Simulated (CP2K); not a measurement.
NbW:

```
W Nb
1.0
     2.79024    0.00000    0.00000
    -0.91508    2.63592    0.00000
     0.00000    0.00000    4.59849
W Nb
1 1
Cartesian
  0.9376 1.3180 2.2992
  0.0000 0.0000 0.0000
```

The cell comes from a database or a generator and needn't be the stable form of this composition.

- Program: CP2K 2026.2
- Task: single point
- Functional: PBEsol
- Potentials or basis: POTENTIAL_UZH W GTH-PBE-q14, Nb GTH-PBE-q13; TZVP-MOLOPT-PBE-GTH basis
- Density cutoff: 6123 eV
- k mesh: 10 × 10 × 6
- Occupations: fermi-dirac, width 0.05 eV
- Spin: no spin polarisation

On this cell: pressure -5.6 GPa; largest force under 0.003 eV/Å; band gap on the k mesh none (metal or under the smearing width).

The same run follows on a disturbed copy (atoms moved at random, drawn with an rms of 0.05 Å):

```xyz
2
Lattice="2.7902 0.0000 0.0000 -0.9151 2.6359 0.0000 0.0000 0.0000 4.5985" Properties=species:S:1:pos:R:3 pbc="T T T"
W     0.9095    1.3314    2.3159
Nb   -0.0204    0.0382    0.0143
```

Problem. What does the disturbed cell give?

Solution. The energy (extrapolated to zero smearing) moves by +1.3 meV/atom; pressure -5.6 GPa; largest force 0.192 eV/Å; band gap on the k mesh none (metal or under the smearing width).

Forces on the atoms (eV/Å):
```
W    0.064  0.179 -0.025
Nb  -0.065 -0.179  0.025
```

Stress tensor (GPa, compression positive):
```
-5.68 -0.22  0.00
-0.22 -5.86  0.00
 0.00  0.00 -5.19
```

Caveats: the potentials were made for another functional, which shifts forces and pressure; the basis of atomic orbitals isn't converged, which shifts pressures, moduli and gaps.

Time and hardware: of two timed runs behind this (PBEsol single point; inputs of 2 atoms), the shorter needed 2.2 min of wall time and the longer 2.4 min, on one thread of Intel Xeon Platinum 8488C (Sapphire Rapids). Launch command: `OMP_NUM_THREADS=1 cp2k.psmp -i nbw_scf.inp -o nbw_scf.out`. The hosts were shared with other jobs.
